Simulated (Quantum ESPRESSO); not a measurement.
# Mg2Ge (Fm-3m) in Quantum ESPRESSO: reference runs, part 2 of 2

Quantum ESPRESSO 7.5. Earlier steps stand in the parts before.

## (3) Single point, PBEsol, 20.32 Å³/atom

pw.in reads:

```
&CONTROL
  calculation = 'scf'
  prefix = 'pwscf'
  outdir = './tmp'
  pseudo_dir = './pseudo'
  tstress = .true.
  disk_io = 'nowf'
/
&SYSTEM
  ibrav = 0
  nat = 3
  ntyp = 2
  ecutwfc = 45
  ecutrho = 360
  nbnd = 25
  occupations = 'smearing'
  smearing = 'fd'
  degauss = 0.00367493
/
&ELECTRONS
  conv_thr = 6d-10
  electron_maxstep = 120
  mixing_beta = 0.5
/
ATOMIC_SPECIES
Ge    72.6300 ge_pbesol_v1.4.uspp.F.UPF
Mg    24.3050 mg_pbesol_v1.4.uspp.F.UPF
CELL_PARAMETERS angstrom
   0.0000000000    3.1239001007    3.1239001007
   3.1239001007    0.0000000000    3.1239001007
   3.1239001007    3.1239001007    0.0000000000
ATOMIC_POSITIONS crystal
Ge     0.0000000000    0.0000000000    0.0000000000
Mg     0.7500000000    0.7500000000    0.7500000000
Mg     0.2500000000    0.2500000000    0.2500000000
K_POINTS automatic
7 7 7 0 0 0
```

Potentials or basis: GBRV 1.5 PBEsol.

Launch:

```bash
> OMP_NUM_THREADS=1 mpirun -n 2 pw.x -nk 2 -in pw.in > pw.out
```

pw.out:

```text
This program is part of the open-source Quantum ESPRESSO suite
     for quantum simulation of materials; please cite
         "P. Giannozzi et al., J. Phys.:Condens. Matter 21 395502 (2009);
         "P. Giannozzi et al., J. Phys.:Condens. Matter 29 465901 (2017);
         "P. Giannozzi et al., J. Chem. Phys. 152 154105 (2020);
     in publications or presentations arising from this work. More details at

     Message from routine setup:
     using ibrav=0 with symmetry is DISCOURAGED, use correct ibrav instead

     K-points division:     npool     =       2
     Subspace diagonalization in iterative solution of the eigenvalue problem:
     a serial algorithm will be used

     G-vector sticks info
     --------------------
     sticks:   dense  smooth     PW     G-vecs:    dense   smooth      PW
     Sum        1735     859    253                47447    16865    2733

     Using Slab Decomposition

     bravais-lattice index     =            0
     lattice parameter (alat)  =       8.3485  a.u.
     unit-cell volume          =     411.4509 (a.u.)^3
     number of atoms/cell      =            3
     number of atomic types    =            2
     number of electrons       =        34.00
     number of Kohn-Sham states=           25
     kinetic-energy cutoff     =      45.0000  Ry
     charge density cutoff     =     360.0000  Ry
     scf convergence threshold =      6.0E-10
     mixing beta               =       0.5000
     number of iterations used =            8  plain     mixing
     Exchange-correlation= SLA  PW   PSX  PSC
                           (   1   4  10   8   0   0   0)

     celldm(1)=   8.348549  celldm(2)=   0.000000  celldm(3)=   0.000000
     celldm(4)=   0.000000  celldm(5)=   0.000000  celldm(6)=   0.000000

     crystal axes: (cart. coord. in units of alat)
               a(1) = (   0.000000   0.707107   0.707107 )
               a(2) = (   0.707107   0.000000   0.707107 )
               a(3) = (   0.707107   0.707107   0.000000 )

     reciprocal axes: (cart. coord. in units 2 pi/alat)
               b(1) = ( -0.707107  0.707107  0.707107 )
               b(2) = (  0.707107 -0.707107  0.707107 )
               b(3) = (  0.707107  0.707107 -0.707107 )

     PseudoPot. # 1 for Ge read from file:
     ge_pbesol_v1.4.uspp.F.UPF
     Pseudo is Ultrasoft + core correction, Zval = 14.0
     Generated by new atomic code, or converted to UPF format
     Using radial grid of  873 points,  6 beta functions with:
                l(1) =   0
                l(2) =   0
                l(3) =   1
                l(4) =   1
                l(5) =   2
                l(6) =   2
     Q(r) pseudized with  8 coefficients,  rinner =    1.400   1.400   1.400
                                                       1.400   1.400

     PseudoPot. # 2 for Mg read from file:
     mg_pbesol_v1.4.uspp.F.UPF
     Pseudo is Ultrasoft, Zval = 10.0
     Generated by new atomic code, or converted to UPF format
     Using radial grid of  821 points,  7 beta functions with:
                l(1) =   0
                l(2) =   0
                l(3) =   0
                l(4) =   1
                l(5) =   1
                l(6) =   2
                l(7) =   2
     Q(r) pseudized with  8 coefficients,  rinner =    1.200   1.200   1.200
                                                       1.200   1.200

     atomic species   valence    mass     pseudopotential
     Ge               14.00    72.63000     Ge( 1.00)
     Mg               10.00    24.30500     Mg( 1.00)

     48 Sym. Ops., with inversion, found

   Cartesian axes

     site n.     atom                  positions (alat units)
         1        Ge     tau(   1) = (   0.0000000   0.0000000   0.0000000  )
         2        Mg     tau(   2) = (   1.0606602   1.0606602   1.0606602  )
         3        Mg     tau(   3) = (   0.3535534   0.3535534   0.3535534  )

     number of k points=    20  Fermi-Dirac smearing, width (Ry)=  0.0037
                       cart. coord. in units 2pi/alat
        k(    1) = (   0.0000000   0.0000000   0.0000000), wk =   0.0058309
        k(    2) = (   0.1010153   0.1010153  -0.1010153), wk =   0.0466472
        k(    3) = (   0.2020305   0.2020305  -0.2020305), wk =   0.0466472
        k(    4) = (   0.3030458   0.3030458  -0.3030458), wk =   0.0466472
        k(    5) = (   0.2020305  -0.0000000   0.0000000), wk =   0.0349854
        k(    6) = (   0.3030458   0.1010153  -0.1010153), wk =   0.1399417
[... 12 lines left out ...]
        k(   19) = (  -0.1010153  -0.5050763   0.7071068), wk =   0.1399417
        k(   20) = (  -0.0000000  -0.4040610   0.6060915), wk =   0.1399417

     Dense  grid:    47447 G-vectors     FFT dimensions: (  54,  54,  54)

     Smooth grid:    16865 G-vectors     FFT dimensions: (  36,  36,  36)

     Initial potential from superposition of free atoms

     starting charge      33.3987, renormalised to      34.0000
     Starting wfcs are   19 randomized atomic wfcs +    6 random wfcs

     Self-consistent Calculation

     iteration #  1     ecut=    45.00 Ry     beta= 0.50
     Davidson diagonalization with overlap
     ethr =  1.00E-02,  avg # of iterations =  6.1

     Threshold (ethr) on eigenvalues was too large:
     Diagonalizing with lowered threshold

     Davidson diagonalization with overlap
     ethr =  7.38E-04,  avg # of iterations =  1.1

     total energy              =    -463.45845694 Ry
     estimated scf accuracy    <       0.25010722 Ry
[... 43 lines left out ...]
     iteration #  8     ecut=    45.00 Ry     beta= 0.50
     Davidson diagonalization with overlap
     ethr =  3.75E-12,  avg # of iterations =  2.0

     End of self-consistent calculation

          k = 0.0000 0.0000 0.0000 (  2085 PWs)   bands (ev):

   -68.4095 -68.4054 -35.3818 -35.3818 -35.3818 -35.3638 -35.3638 -35.3638
   -16.4418 -16.4418 -16.4418 -16.4220 -16.4220  -2.8232   7.2158   7.2158
     7.2158   8.5628  10.1747  10.1747  10.1747  13.4433  13.4433  14.0028
    14.5205
[... 17 lines left out ...]
   -68.4079 -68.4069 -35.3753 -35.3749 -35.3749 -35.3714 -35.3708 -35.3708
   -16.4420 -16.4406 -16.4406 -16.4217 -16.4217  -1.5804   2.3552   6.4878
     6.4878   8.5232  10.0938  10.0938  12.1984  14.7352  14.7352  15.5281
    17.2849

          k = 0.2020-0.0000 0.0000 (  2085 PWs)   bands (ev):

   -68.4092 -68.4056 -35.3822 -35.3822 -35.3776 -35.3681 -35.3634 -35.3634
   -16.4422 -16.4413 -16.4413 -16.4221 -16.4217  -2.5810   5.7539   6.5615
     6.5615   9.5026   9.9188  11.2027  11.2027  11.5483  13.7360  15.0025
    15.0025
[... 31 lines left out ...]
   -68.4089 -68.4059 -35.3826 -35.3781 -35.3780 -35.3679 -35.3676 -35.3631
   -16.4419 -16.4414 -16.4411 -16.4220 -16.4217  -2.3532   4.6804   5.8239
     7.0377   9.7293  10.6707  10.7039  11.1507  11.5168  13.7552  14.9888
    15.4297

          k = 0.4041-0.0000 0.0000 (  2081 PWs)   bands (ev):

   -68.4086 -68.4062 -35.3831 -35.3831 -35.3777 -35.3685 -35.3627 -35.3627
   -16.4430 -16.4402 -16.4402 -16.4225 -16.4211  -1.9134   4.0498   5.6777
     5.6777   8.5162   8.5396  13.0621  13.0621  13.4048  14.6003  16.5727
    16.5727
[... 10 lines left out ...]
   -68.4076 -68.4072 -35.3845 -35.3804 -35.3801 -35.3660 -35.3658 -35.3619
   -16.4423 -16.4403 -16.4398 -16.4223 -16.4211  -1.1052   2.8187   3.9023
     5.6254   8.1715  11.1110  12.4105  12.4480  14.3912  14.5396  16.7368
    18.6845

          k = 0.0000-0.4041 0.4041 (  2101 PWs)   bands (ev):

   -68.4078 -68.4070 -35.3846 -35.3765 -35.3761 -35.3699 -35.3697 -35.3616
   -16.4413 -16.4411 -16.4402 -16.4219 -16.4216  -1.3277   3.1212   3.8243
     6.0752   8.7355  11.8492  12.0653  12.2980  12.4639  13.9001  16.6554
    17.4199

          k = 0.6061-0.0000 0.0000 (  2100 PWs)   bands (ev):

   -68.4082 -68.4066 -35.3855 -35.3839 -35.3839 -35.3621 -35.3621 -35.3612
   -16.4436 -16.4393 -16.4393 -16.4229 -16.4206  -1.1263   2.7473   5.1827
     5.1827   7.3870   7.9847  14.9154  14.9154  15.9008  16.0741  17.6494
    17.6495

          k =-0.0000-0.6061 0.6061 (  2103 PWs)   bands (ev):

   -68.4080 -68.4069 -35.3864 -35.3831 -35.3830 -35.3630 -35.3630 -35.3603
   -16.4433 -16.4395 -16.4393 -16.4228 -16.4207  -0.9617   2.6730   4.3028
     5.2353   7.6059   8.9162  14.5348  14.5595  14.9394  15.3115  18.3672
    18.5064

          k = 0.4041 0.2020 0.0000 (  2092 PWs)   bands (ev):

   -68.4084 -68.4064 -35.3836 -35.3790 -35.3773 -35.3689 -35.3669 -35.3624
   -16.4423 -16.4406 -16.4403 -16.4222 -16.4213  -1.7408   3.5889   4.8588
     5.9476   9.5320   9.8668  10.6672  12.8677  13.1635  15.9813  16.1526
    16.2560
[... 17 lines left out ...]
   -68.4075 -68.4073 -35.3855 -35.3839 -35.3756 -35.3705 -35.3624 -35.3610
   -16.4419 -16.4410 -16.4393 -16.4223 -16.4211  -0.9833   3.2561   3.4016
     4.8340   9.2100  11.0430  11.7156  12.0052  15.0211  15.1867  17.8785
    18.7186

     the Fermi energy is     7.2868 ev

!    total energy              =    -463.48449062 Ry
     estimated scf accuracy    <          6.0E-11 Ry
     smearing contrib. (-TS)   =      -0.00010169 Ry
     internal energy E=F+TS    =    -463.48438894 Ry

     The total energy is F=E-TS. E is the sum of the following terms:
     one-electron contribution =    -343.42092933 Ry
     hartree contribution      =     181.19978711 Ry
     xc contribution           =     -90.98852513 Ry
     ewald contribution        =    -210.27472159 Ry

     convergence has been achieved in   8 iterations

     Computing stress (Cartesian axis) and pressure

          total   stress  (Ry/bohr**3)                   (kbar)     P=       30.67
   0.00020850   0.00000000  -0.00000000           30.67        0.00       -0.00
   0.00000000   0.00020850  -0.00000000            0.00       30.67       -0.00
  -0.00000000  -0.00000000   0.00020850           -0.00       -0.00       30.67

=------------------------------------------------------------------------------=
   JOB DONE.
=------------------------------------------------------------------------------=
```

What came out:

- Free energy: -6306.0277 eV
- Pressure: 3.1 GPa
- Band gap on the k mesh: 0.17 eV, indirect (least direct gap 1.35 eV)

Caveat: an odd mesh through Γ misses points on the zone boundary, where band edges often lie.

## (4) Single point, PBEsol, 20.76 Å³/atom

Changes to pw.in since step 3:

```diff
@@ -28,5 +28,5 @@
 CELL_PARAMETERS angstrom
-   0.0000000000    3.1239001007    3.1239001007
-   3.1239001007    0.0000000000    3.1239001007
-   3.1239001007    3.1239001007    0.0000000000
+   0.0000000000    3.1459001220    3.1459001220
+   3.1459001220    0.0000000000    3.1459001220
+   3.1459001220    3.1459001220    0.0000000000
 ATOMIC_POSITIONS crystal
```

Launch:

```bash
> OMP_NUM_THREADS=1 mpirun -n 2 pw.x -nk 2 -in pw.in > pw.out
```

Results (log left out):

* Free energy: -6306.0481 eV
* Pressure: 1.7 GPa
* Band gap on the k mesh: 0.19 eV, indirect (least direct gap 1.23 eV)

Caveat: an odd mesh through Γ misses points on the zone boundary, where band edges often lie.

## (5) Single point, PBEsol, 21.19 Å³/atom

Changes to pw.in since step 4:

```diff
@@ -28,5 +28,5 @@
 CELL_PARAMETERS angstrom
-   0.0000000000    3.1459001220    3.1459001220
-   3.1459001220    0.0000000000    3.1459001220
-   3.1459001220    3.1459001220    0.0000000000
+   0.0000000000    3.1675966705    3.1675966705
+   3.1675966705    0.0000000000    3.1675966705
+   3.1675966705    3.1675966705    0.0000000000
 ATOMIC_POSITIONS crystal
```

Launch:

```bash
> OMP_NUM_THREADS=1 mpirun -n 2 pw.x -nk 2 -in pw.in > pw.out
```

Results (log left out):

```yaml
Free_energy: -6306.0583 eV
Pressure: 0.6 GPa
Band_gap_on_the_k_mesh: 0.21 eV, indirect (least direct gap 1.11 eV)
```

Caveat: an odd mesh through Γ misses points on the zone boundary, where band edges often lie.

## (6) Single point, PBEsol, 21.62 Å³/atom

Changes to pw.in since step 5:

```diff
@@ -28,5 +28,5 @@
 CELL_PARAMETERS angstrom
-   0.0000000000    3.1675966705    3.1675966705
-   3.1675966705    0.0000000000    3.1675966705
-   3.1675966705    3.1675966705    0.0000000000
+   0.0000000000    3.1890000000    3.1890000000
+   3.1890000000    0.0000000000    3.1890000000
+   3.1890000000    3.1890000000    0.0000000000
 ATOMIC_POSITIONS crystal
```

Potentials or basis: GBRV 1.5 PBEsol.

Launch:

```bash
> OMP_NUM_THREADS=1 mpirun -n 2 pw.x -nk 2 -in pw.in > pw.out
```

Hardware: 2 MPI ranks of Intel Xeon Platinum 8259CL at 2.50GHz (Skylake/Cascade Lake), shared host.

It converged, with:

* Free energy: -6306.0592 eV
* Pressure: -0.5 GPa
* Band gap on the k mesh: 0.22 eV, indirect (least direct gap 1.00 eV)

Caveat: an odd mesh through Γ misses points on the zone boundary, where band edges often lie.

## (7) Single point, PBEsol, 22.05 Å³/atom

Changes to pw.in since step 6:

```diff
@@ -28,5 +28,5 @@
 CELL_PARAMETERS angstrom
-   0.0000000000    3.1890000000    3.1890000000
-   3.1890000000    0.0000000000    3.1890000000
-   3.1890000000    3.1890000000    0.0000000000
+   0.0000000000    3.2101198208    3.2101198208
+   3.2101198208    0.0000000000    3.2101198208
+   3.2101198208    3.2101198208    0.0000000000
 ATOMIC_POSITIONS crystal
```

Launch:

```bash
> OMP_NUM_THREADS=1 mpirun -n 2 pw.x -nk 2 -in pw.in > pw.out
```

Hardware: 2 MPI ranks of Intel Xeon Platinum 8259CL at 2.50GHz (Skylake/Cascade Lake), shared host.

It converged, with:

```yaml
Free_energy: -6306.0519 eV
Pressure: -1.5 GPa
Band_gap_on_the_k_mesh: 0.24 eV, indirect (least direct gap 0.89 eV)
```

Caveat: an odd mesh through Γ misses points on the zone boundary, where band edges often lie.

## (8) Single point, PBEsol, 22.49 Å³/atom

Changes to pw.in since step 7:

```diff
@@ -28,5 +28,5 @@
 CELL_PARAMETERS angstrom
-   0.0000000000    3.2101198208    3.2101198208
-   3.2101198208    0.0000000000    3.2101198208
-   3.2101198208    3.2101198208    0.0000000000
+   0.0000000000    3.2309653388    3.2309653388
+   3.2309653388    0.0000000000    3.2309653388
+   3.2309653388    3.2309653388    0.0000000000
 ATOMIC_POSITIONS crystal
```

Launch:

```bash
> OMP_NUM_THREADS=1 mpirun -n 2 pw.x -nk 2 -in pw.in > pw.out
```

Hardware: 2 MPI ranks of Intel Xeon Platinum 8259CL at 2.50GHz (Skylake/Cascade Lake), shared host.

Results (log left out):

- Free energy: -6306.0371 eV
- Pressure: -2.4 GPa
- Band gap on the k mesh: 0.25 eV, indirect (least direct gap 0.78 eV)

Caveat: an odd mesh through Γ misses points on the zone boundary, where band edges often lie.

## (9) Single point, PBEsol, 22.92 Å³/atom

Changes to pw.in since step 8:

```diff
@@ -28,5 +28,5 @@
 CELL_PARAMETERS angstrom
-   0.0000000000    3.2309653388    3.2309653388
-   3.2309653388    0.0000000000    3.2309653388
-   3.2309653388    3.2309653388    0.0000000000
+   0.0000000000    3.2515452907    3.2515452907
+   3.2515452907    0.0000000000    3.2515452907
+   3.2515452907    3.2515452907    0.0000000000
 ATOMIC_POSITIONS crystal
```

Potentials or basis: GBRV 1.5 PBEsol.

Launch:

```bash
> OMP_NUM_THREADS=1 mpirun -n 2 pw.x -nk 2 -in pw.in > pw.out
```

Hardware: 2 MPI ranks of Intel Xeon Platinum 8259CL at 2.50GHz (Skylake/Cascade Lake), shared host.

Results (log left out):

```yaml
Free_energy: -6306.0155 eV
Pressure: -3.1 GPa
Band_gap_on_the_k_mesh: 0.27 eV, indirect (least direct gap 0.68 eV)
```

Caveat: an odd mesh through Γ misses points on the zone boundary, where band edges often lie.

## (10) Equation of state, PBEsol

No new run: the results of the series are fitted here.

What came out:

```
Equilibrium volume                      : 21.45 Å³/atom
Bulk modulus                            : 53 GPa
Pressure derivative of the bulk modulus : 4.1
```

Energy against volume, from the lowest point:
```
volume (Å³/atom)  energy (meV/atom)
          20.324              10.50
          20.756               3.71
          21.188               0.31
          21.621               0.00
          22.053               2.44
          22.486               7.38
          22.918              14.57
```
